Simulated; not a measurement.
# B2W (100): surface energy and levels, part 2 of 2

This session takes B2W and sets out to compute energy, relaxation and work function or band edges of the (100) face.

DFT PBE, scalar-relativistic, plane waves, PAW. Earlier steps stand in the parts before.

## Step 5: All atoms of the slab relaxed

Input file input.yaml:

```yaml
crystal:
  lattice:
    - [3.0198130342, 0.0, 0.0]
    - [0.0, 3.3659609279, 0.0]
    - [0.0, 0.0, 24.589194275]
  atoms:
    - { symbol: B, position: [0.0, 0.5, 0.3050120275] }
    - { symbol: W, position: [0.5, 0.0, 0.3404643861] }
    - { symbol: B, position: [0.0, 0.5, 0.3759167448] }
    - { symbol: B, position: [0.5, 0.5, 0.4113691034] }
    - { symbol: W, position: [0.0, 0.0, 0.446821462] }
    - { symbol: B, position: [0.5, 0.5, 0.4822738207] }
    - { symbol: B, position: [0.0, 0.5, 0.5177261793] }
    - { symbol: W, position: [0.5, 0.0, 0.553178538] }
    - { symbol: B, position: [0.0, 0.5, 0.5886308966] }
    - { symbol: B, position: [0.5, 0.5, 0.6240832552] }
    - { symbol: W, position: [0.0, 0.0, 0.6595356139] }
    - { symbol: B, position: [0.5, 0.5, 0.6949879725] }
basis:
  ecutwfc: 420
kpoints:
  mp_grid: { grid: [11, 10, 1] }
hamiltonian:
  xc: pbe
scf:
  occupations: { method: gaussian, width: 0.1 }
output:
  forces: true
  eigenvalues: true
  write_density: true
  write_potential: true
  elf: true
  volumetric_format: npy
relax:
  adjacent_minimum: "off"
  f_tol: 0.02
  max_steps: 60
efield:
  axis: 3
  dipole_correction: true
  ramp_width: 0.04
```

Command:

```
$ dft run input.yaml --threads 2 --pin off --max-ram 5632MiB --backend cpu --events-out ev --progress --plain --runs-dir out
```

What it wrote:

```text
Warning: RAYON_NUM_THREADS=2 ignored (pool sized by the plan → 2); use --threads N
Engine: dft, aarch64-unknown-linux-gnu
Pseudopotentials: kind: paw
Pseudopotential: B, paw, valence charge 3, recommended cutoff 420 eV (normal), B.paw
Pseudopotential: W, paw, valence charge 14, recommended cutoff 420 eV (normal), W.paw
Functional definition: PBE
  parameter kappa = 0.804
  parameter beta = 0.06672455060314922
  exchange = pbe_x(kappa = kappa, mu = beta*pi^2/3)
  correlation = pbe_c(beta = beta)
Crystal: 12 atoms, lattice volume = 249.939 Å³
Basis set: ecut = 420 eV, 4883 PW (Γ), exchange–correlation on 48×48×360 points (8 copies of the dense FFT grid, shifted against one another)
Bands: 52, of which v1, the nominal top of the filled ones, is band 40 counted from 1 (39 counted from 0)
Symmetry: 4 space group operations
k-points: 36 of 110
Non-local potential: B, projectors of the file, l = 0: 2, l = 1: 2, l = 2: 1
Non-local potential: W, projectors of the file, l = 0: 3, l = 1: 2, l = 2: 2, l = 3: 1
PAW form: soft (Blöchl's): semilocal exchange-correlation on the pseudo side does not see the compensation charge
PAW one-centre angular grid: B, 110 points (default); XC on 64 Gauss nodes
PAW one-centre angular grid: W, 590 points (default); XC on 64 Gauss nodes
Initial density: superposition of atomic densities (neutral atoms: chi_scale 0, normalization atom), corrected by the library's trained network
Initial wavefunctions: pseudopotential atomic-orbital guess
Functional: x = pbe(κ = 0.804, μ = 0.2195149727645171), c = pbe(β = 0.06672455060314922)
SCF iter   1: F=—  HF=-42783.745403 eV  |F-HF|=—  |Δ(HF+E_count)|=         —  Δρ=5.56e-3  dr2=3.02e-1  ethr=1.77e-3  p=0.000 e·Å  D=4.25e-14 V/Å  ΔV_dip=-0.00 eV  dr2_dipole=4.10e-9  V_vac-E_F(+/−)=5.61/5.61 eV  ⟨swp⟩=10.1  Hψ=9471  notcnv=0
efield: sawtooth ramp at fractional position 0.9800 (placed from the atoms, in the widest stretch of the axis that holds none; the zero of the levels goes with the place), width 0.0400; the density the first Hamiltonian is built on has a dipole p = 0.000 e·Å; the dipole correction subtracts the counter field D = 4.25e-14 V/Å, which shifts the + side's vacuum level by -0.00 eV against the − side's; the planar-averaged density in the ramp window peaks in size at 2.0e-5 e/Å³
preconditioner: auto → LDOS  [metal: Δε(μ)=0.027 eV  Ē_g=7.765 eV  σ=0.100 eV  W_gap=0.15  n_scr=48 (ndim 8)  ℏωp=16.3 eV  f_vac=0.488  D(μ)=5.72/eV (n_scr^D=28)  β→1.0]
SCF iter   2: F=—  HF=-42783.722793 eV  |F-HF|=—  |Δ(HF+E_count)|=   2.26e-2  Δρ=2.52e-3  dr2=7.15e-2  ethr=3.77e-4  p=0.000 e·Å  D=2.55e-6 V/Å  ΔV_dip=-0.00 eV  dr2_dipole=1.19e-7  V_vac-E_F(+/−)=5.61/5.61 eV  ⟨swp⟩=2.1  Hψ=3173  notcnv=0  defer=101
SCF iter   3: F=—  HF=-42783.718525 eV  |F-HF|=—  |Δ(HF+E_count)|=   4.27e-3  Δρ=5.83e-4  dr2=3.42e-3  ethr=8.94e-5  p=-0.000 e·Å  D=-8.06e-7 V/Å  ΔV_dip=0.00 eV  dr2_dipole=1.49e-11  V_vac-E_F(+/−)=5.61/5.61 eV  ⟨swp⟩=2.1  Hψ=2441  notcnv=0  defer=101
SCF iter   4: F=—  HF=-42783.718532 eV  |F-HF|=—  |Δ(HF+E_count)|=   7.52e-6  Δρ=2.16e-4  dr2=2.54e-4  ethr=4.28e-6  p=0.000 e·Å  D=1.78e-6 V/Å  ΔV_dip=-0.00 eV  dr2_dipole=3.60e-10  V_vac-E_F(+/−)=5.61/5.61 eV  ⟨swp⟩=3.2  Hψ=3132  notcnv=0  defer=94
SCF iter   5: F=—  HF=-42783.718488 eV  |F-HF|=—  |Δ(HF+E_count)|=   4.41e-5  Δρ=6.23e-5  dr2=3.52e-5  ethr=3.18e-7  p=0.000 e·Å  D=8.67e-7 V/Å  ΔV_dip=-0.00 eV  dr2_dipole=6.76e-11  V_vac-E_F(+/−)=5.61/5.61 eV  ⟨swp⟩=2.4  Hψ=3237  notcnv=0  defer=73
iter 6 did not close the SCF: its close was put off until two iterations running show no level that it waits for move by more than its bar (scf_convergence_deferred on its scf_iter line)
SCF iter   6: F=-42783.718486 eV  HF=-42783.718487 eV  |F-HF|=7.51e-7  |Δ(HF+E_count)|=   1.28e-6  Δρ=1.62e-5  dr2=1.48e-6  ethr=1.25e-8  p=0.000 e·Å  D=3.44e-7 V/Å  ΔV_dip=-0.00 eV  dr2_dipole=5.64e-12  V_vac-E_F(+/−)=5.61/5.61 eV  ⟨swp⟩=24.1  Hψ=22577  notcnv=0
iter 7 did not close the SCF: its close was put off until two iterations running show no level that it waits for move by more than its bar (scf_convergence_deferred on its scf_iter line)
SCF iter   7: F=-42783.718487 eV  HF=-42783.718487 eV  |F-HF|=1.91e-8  |Δ(HF+E_count)|=   1.84e-7  Δρ=5.50e-6  dr2=1.58e-7  ethr=1.86e-9  p=0.000 e·Å  D=1.41e-7 V/Å  ΔV_dip=-0.00 eV  dr2_dipole=1.80e-12  V_vac-E_F(+/−)=5.61/5.61 eV  ⟨swp⟩=12.0  Hψ=16501  notcnv=0
SCF iter   8: F=-42783.718487 eV  HF=-42783.718487 eV  |F-HF|=1.31e-8  |Δ(HF+E_count)|=   6.24e-8  Δρ=1.30e-6  dr2=1.04e-8  ethr=1.98e-10  p=0.000 e·Å  D=2.26e-8 V/Å  ΔV_dip=-0.00 eV  dr2_dipole=6.03e-14  V_vac-E_F(+/−)=5.61/5.61 eV  ⟨swp⟩=10.8  Hψ=15029  notcnv=0
SCF 1 converged in 8 iterations: F = -42783.718487 eV  dr2 = 1.04e-8
relax step   1: F+E_penalty+E_count = -42783.71848711 eV  Δ(F+E_penalty+E_count) = +0.000e0 eV  max|allowed force component| = 5.095e-1 eV/Å  Δτ_max = 0.0000 Å  (8 SCF iters, dr2 threshold 1.00e-5 eV, accepted)
[... 11 lines left out ...]
relax step   2: F+E_penalty+E_count = -42783.76420953 eV  Δ(F+E_penalty+E_count) = -4.572e-2 eV  max|allowed force component| = 1.675e-1 eV/Å  Δτ_max = 0.0311 Å  (5 SCF iters, dr2 threshold 1.62e-5 eV, accepted)
[... 8 lines left out ...]
relax step   3: F+E_penalty+E_count = -42783.76893033 eV  Δ(F+E_penalty+E_count) = -4.721e-3 eV  max|allowed force component| = 1.863e-2 eV/Å  Δτ_max = 0.0232 Å  (5 SCF iters, dr2 threshold 1.75e-6 eV, accepted)
[... 6 lines left out ...]
relax step   4: F+E_penalty+E_count = -42783.76893064 eV  Δ(F+E_penalty+E_count) = -3.100e-7 eV  max|allowed force component| = 1.907e-2 eV/Å  Δτ_max = 0.0000 Å  (2 SCF iters, accepted)
WARN: The output density's exchange-correlation potential varies sharply where the density is thin. Do not read a vacuum level from v_tot or v_xc, or from such a field of the output density. On a cell that repeats whose density bears no net charge and no dipole along the vacuum's axis use v_es (v_loc + v_h of the components); under efield.dipole_correction with no amplitude use v_es + v_field, which holds any external_charges[].barrier, or the levels of the report's work_function block, which leave it out; under a non-zero efield.amplitude the vacuum is tilted and has no level; on a cell that repeats and bears such a dipole with no correction it is tilted too, and efield.dipole_correction with no amplitude gives each side of its ramp a level where efield: is served; in a cell that repeats whose density bears a net charge (total_charge, or a fill off its count) it is curved and has none; of a slab under crystal.periodic whose density bears no net charge use v_es, which has a level on each side, short of where the two are joined; of another it falls or rises all the way out and has none; of a slab beside external_charges read slab_vacuum_level instead, which it has where they leave it neutral. The grid or the basis barely resolves most such structure, and the values can differ between equally converged runs; as a rule a tighter scf.convergence.dr2_threshold does not remove it. Where the density itself ripples (under the LDA too) a higher basis.ecutwfc lessens it. The files hold the spikes' plane waves up to the density's cutoff. Files: v_tot_of_output_density and the like, and their columns of v_z.tsv (output.write_potential); v_xc_of_output_density and the like, and their columns of v_comp_z.tsv (output.write_potential_components). Measured: with its Gaussian average of σ = 0.25 Å subtracted twice, the exchange-correlation potential is over 0.1 eV at 2 of the grid points where the equally averaged density (valence and model cores) is under 1e-3 e/Å³, and 0.100 eV at the most among them, at an averaged density of 5.6e-8 e/Å³. The input density's (outcome.potential() and, of a run that writes arrays, v_tot and v_xc) is over 0.1 eV, so measured, at 126 points of its own thin density, 0.132 eV at the most. See output.write_potential in the manual, Limitations
SCF converged after 2 iterations
Free energy (F): -42783.768931 eV
Harris-Foulkes:  -42783.768931 eV  (|F-HF|=9.68e-9)
Internal energy: -42783.734789 eV  (E = F + TS)
E sigma→0 (E₀):  -42783.751860 eV
Entropy (-TS):   -0.034142 eV (-2.845 meV/atom)
Fermi energy:    5.412746 eV
Dipole field:    D = -0.000001 V/Å  (p = -0.000001 e·Å, saw-weighted, corrected)
Work function:   Φ+ = 5.6035 eV   Φ− = 5.6034 eV
Levels:          The Fermi level and band energies are counted from a zero that moves with the ramp; work functions are not
--- Per-component energies (eV) ---
  E_band       = -1387.214791
  E_kinetic    = 2194.917531
  E_local      = -80514.246989  (includes V_loc(G=0)·N_el)
  E_nonlocal   = 92.260488
  E_hartree    = 39311.485280
  E_xc         = -1324.724250
  E_vxc        = -1260.272624  (∫ρ·V_xc dr)
  E_paw        = -34879.247310  (= ΣΔE_a)
  E_vpaw       = -522.798423  (= ΣTr[D̂ρ^β])
  E_aug_tail   = -0.000212  (compensation charges beyond the density's cutoff)
  E_efield     = 0.000000  (sawtooth field / dipole correction)
  E_vefield    = -0.000000  (∫n·V_field dr)
  E_ewald      = 32335.820673
  E_smearing   = -0.034142  (= −TS)
  E_closure    = 0.000000  (closes the sum)
  Σ components = -42783.768931   (vs F -42783.768931, Δ=0.00e0)
--- Forces (eV/Å), atoms counted from 1 ---
  atom   1  B      0.00000000     0.00000000    -0.00518274
  atom   2  W      0.00000000    -0.00000000    -0.01906179
  atom   3  B      0.00000000     0.00000000    -0.01699095
  atom   4  B     -0.00000000    -0.00000000     0.01652712
  atom   5  W      0.00000000     0.00000000    -0.01293732
  atom   6  B      0.00000000     0.00000000    -0.00277117
  atom   7  B     -0.00000000    -0.00000000     0.00277302
  atom   8  W     -0.00000000     0.00000000     0.01293387
  atom   9  B      0.00000000     0.00000000    -0.01652959
  atom  10  B     -0.00000000     0.00000000     0.01699492
  atom  11  W     -0.00000000    -0.00000000     0.01906914
  atom  12  B     -0.00000000     0.00000000     0.00517591
  max |Σ_I F_I| component: 4.31e-7 eV/Å
--- Band table (eV; the first three rows and the last of 36) ---
  k-point 0: bands = ["-69.5444", "-69.5315", "-69.3946", "-69.3945", "-34.0140", "-33.9006", "-33.8651", "-33.8234", "-33.6813", "-33.6608", "-33.6603", "-33.6323", "-33.5287", "-33.4907", "-33.4573", "-33.4557", "-9.9653", "-8.9719", "-7.4744", "-6.2156", "-3.7516", "-1.8292", "-0.6590", "-0.3382", "-0.0686", "0.1527", "0.2926", "0.7228", "0.7765", "0.8023", "0.8747", "1.1610", "1.2066", "1.9326", "2.0480", "4.4509", "4.5495", "5.0651", "5.4146", "5.5307", "5.6568", "5.9327", "6.0322", "6.1136", "6.3764", "6.6115", "6.9465", "7.1438", "7.1722", "7.4101", "7.6481", "8.0989"]
[... 3 lines left out ...]
--- Relaxed structure (4 steps of the walk, 4 accepted, 0 SCFs on fresh bases) ---
  F+E_penalty+E_count = -42783.76893064 eV   max|allowed force component| = 1.907e-2 eV/Å
  atoms:
    - { symbol: B, position: [-8.74265863747005e-19, 0.5, 0.30694621710237696] }
    - { symbol: W, position: [0.49999999999999994, 2.994399992014992e-33, 0.3394625014660257] }
    - { symbol: B, position: [-3.8324514828870146e-19, 0.5, 0.3767646204997379] }
    - { symbol: B, position: [0.49999999999999994, 0.5, 0.4117835411857343] }
    - { symbol: W, position: [6.893251460280919e-19, -5.70271081281836e-33, 0.445296427584965] }
    - { symbol: B, position: [0.49999999999999994, 0.5, 0.4824107950931168] }
    - { symbol: B, position: [6.191374851188933e-20, 0.5, 0.5175892038860194] }
    - { symbol: W, position: [0.49999999999999994, -5.70271081281836e-33, 0.5547035778720363] }
    - { symbol: B, position: [1.8732652446509143e-19, 0.5, 0.5882164631525851] }
    - { symbol: B, position: [0.49999999999999994, 0.5, 0.6232353821776706] }
    - { symbol: W, position: [-4.528471374900062e-19, 2.994399992014992e-33, 0.6605374741591268] }
    - { symbol: B, position: [0.49999999999999994, 0.5, 0.6930537958206053] }
```

Run time: 2.2 min. Hardware: 2 threads of Arm Neoverse V1, shared host; peak memory 0.69 GiB.

Relaxation path:

```csv
step,energy from step 1 (eV/cell),largest force component (eV/Å)
1,0.0000,0.5095
2,-0.0457,0.1675
3,-0.0504,0.0186
4,-0.0504,0.0191
```

Step 1 is the start.

This gives work function 5.60 eV.

Plane-averaged electrostatic potential energy of an electron across the slab, counted from the Fermi level:

(z (Å), V (eV)): (1.64, 5.60), (2.19, 5.60), (2.46, 5.60), (3.01, 5.60), (3.28, 5.60), (3.82, 5.60), (4.37, 5.60), (4.64, 5.60), (5.19, 5.57), (5.46, 5.54), (6.01, 5.26), (6.56, 3.93), (6.83, 2.02), (7.38, -7.64), (7.65, -12.88), (8.20, -17.05), (8.47, -16.87), (9.02, -13.63), (9.56, -9.01), (9.84, -9.41), (10.38, -15.72), (10.66, -17.17), (11.20, -16.59), (11.75, -12.60), (12.02, -9.83), (12.57, -9.83), (12.84, -12.60), (13.39, -16.59), (13.93, -17.17), (14.21, -15.72), (14.75, -9.41), (15.03, -9.01), (15.57, -13.63), (16.12, -16.87), (16.39, -17.05), (16.94, -12.88), (17.21, -7.64), (17.76, 2.02), (18.03, 3.93), (18.58, 5.26), (19.12, 5.54), (19.40, 5.57), (19.94, 5.60), (20.22, 5.60), (20.76, 5.60), (21.31, 5.60), (21.58, 5.60), (22.13, 5.60), (22.40, 5.60), (22.95, 5.60)

Density in a lattice plane of the grid's cell (edges 3.37 and 24.59 Å, at 0.000 of the third edge), which holds B and W.

Ten even steps from ' ' (0.00 e/Å³) to '@' (4.90 e/Å³):
```
            
            
            
            
            
..          
@@##      ##
    ......  
    ......  
    ......  
%%%%      %%
..  ......  
    ......  
    ..  ..  
            
            
            
            
            
            
```
Columns run along the first of these edges and rows up along the second, over one cell in 6 and 20 even steps from the bottom left corner. Atoms in the plane (fractional): B at (0.50, 0.31), B at (0.50, 0.38), W at (1.00, 0.45), B at (0.50, 0.52), B at (0.50, 0.59), W at (0.00, 0.66).

ELF in the same plane.

Ten even steps from ' ' (0.00) to '@' (0.81):
```
            
            
            
            
  ....  ....
--::--==--::
::%%..::..%%
--++**..**++
==++%%@@%%++
::==**--**==
  %%::..::%%
::--##++##--
--++%%@@%%++
==%%##  ##%%
..::**##**::
            
            
            
            
            
```
Columns run along the first of these edges and rows up along the second, over one cell in 6 and 20 even steps from the bottom left corner. Atoms in the plane (fractional): B at (0.50, 0.31), B at (0.50, 0.38), W at (1.00, 0.45), B at (0.50, 0.52), B at (0.50, 0.59), W at (0.00, 0.66).

Both are smooth fields of the valence electrons: close to the nuclei they are not physical.

Maxima of ELF outside the ion cores: 0.84 on the B–B line, 0.8 Å from B; 0.81 beside B, off the lines to its neighbours, 0.9 Å from B.

## Step 6: What the (100) slab gives

γ = (E_slab − N E_bulk) / (2A); here N = 12 and A = 10.16 Å².

|  | as cut | relaxed |
| --- | --- | --- |
| surface energy, mean of both faces | 3.06 J/m² | 3.02 J/m² |
| work function | 5.61 eV | 5.60 eV |
| dipole along +c (e·Å/cell) | 0.000 | 0.000 |

How the layers moved (bottom to top):

```
plane  atoms  spacing to the next, as cut (Å)  relaxed (Å)  change (%)  rumpling (Å)
    1      B                            0.872        0.800        -8.3         0.000
    2      W                            0.872        0.917        +5.2         0.000
    3      B                            0.872        0.861        -1.2         0.000
    4      B                            0.872        0.824        -5.5         0.000
    5      W                            0.872        0.913        +4.7         0.000
    6      B                            0.872        0.865        -0.8         0.000
    7      B                            0.872        0.913        +4.7         0.000
    8      W                            0.872        0.824        -5.5         0.000
    9      B                            0.872        0.861        -1.2         0.000
   10      B                            0.872        0.917        +5.2         0.000
   11      W                            0.872        0.800        -8.3         0.000
   12      B                                                                   0.000
```

## Step 7: Results

This closing draws on all 2 parts.

| quantity | value |
| --- | --- |
| surface energy, (100), cut with B on top | 3.02 J/m² |
| work function, (100), cut with B on top | 5.60 eV |

In words: The outermost spacing of (100) contracts by 8.3 %, and relaxation gains 0.038 J/m² a face. The runs treat W without spin-orbit coupling.
